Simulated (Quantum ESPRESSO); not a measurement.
HgS under changes of volume

One of the cells (21.736 Å³/atom); the others are scaled copies at fixed shape and fractional positions:

```xyz
2
Lattice="0.0000 2.7908 2.7908 2.7908 0.0000 2.7908 2.7908 2.7908 0.0000" Properties=species:S:1:pos:R:3 pbc="T T T"
Hg    0.0000    0.0000    0.0000
S     2.7908    2.7908    2.7908
```

Measurements of this composition are mostly on another form, of space group No. 152.

```yaml
Program: Quantum ESPRESSO 7.5
Functional: PBE
Potentials_or_basis: PseudoDojo 0.4 FR PBE standard
Cutoff: 898 eV
Density_cutoff: 3592 eV
k_mesh: 8 × 8 × 8
Occupations: fermi-dirac, width 0.05 eV
Spin: spin-orbit coupling, no magnetisation
```

```csv
volume (Å³/atom),energy over the lowest point (meV/atom),pressure (GPa)
20.431,8.87,3.3
20.866,2.26,1.6
21.301,0.00,0.1
21.736,1.59,-1.2
22.170,?,?
22.605,14.52,-3.4
23.040,25.11,-4.4
```

What does the run at 22.170 Å³/atom give?

Energy over the lowest point 6.56 meV/atom; pressure -2.4 GPa.

Worked out: A Birch-Murnaghan fit of order 3 (a polynomial in V^(-2/3)) to the other rows has its minimum at 21.33 Å³/atom with B0 = V·E''(V) = 69 GPa and B' = 5.2. It gives 6.56 meV/atom at 22.170 Å³/atom, against the run's 6.56, and -dE/dV = -2.4 GPa, against -2.4.

Energies are extrapolated to zero smearing.

Run times: 7 timed runs behind this (PBE single point with spin-orbit coupling; inputs of 2 atoms) needed 90 s to 1.7 min of wall time each (median 96 s), on one thread of Arm Neoverse V2. Launch command: `OMP_NUM_THREADS=1 pw.x -in pw.in > pw.out`. The hosts were shared, so the times are rough.
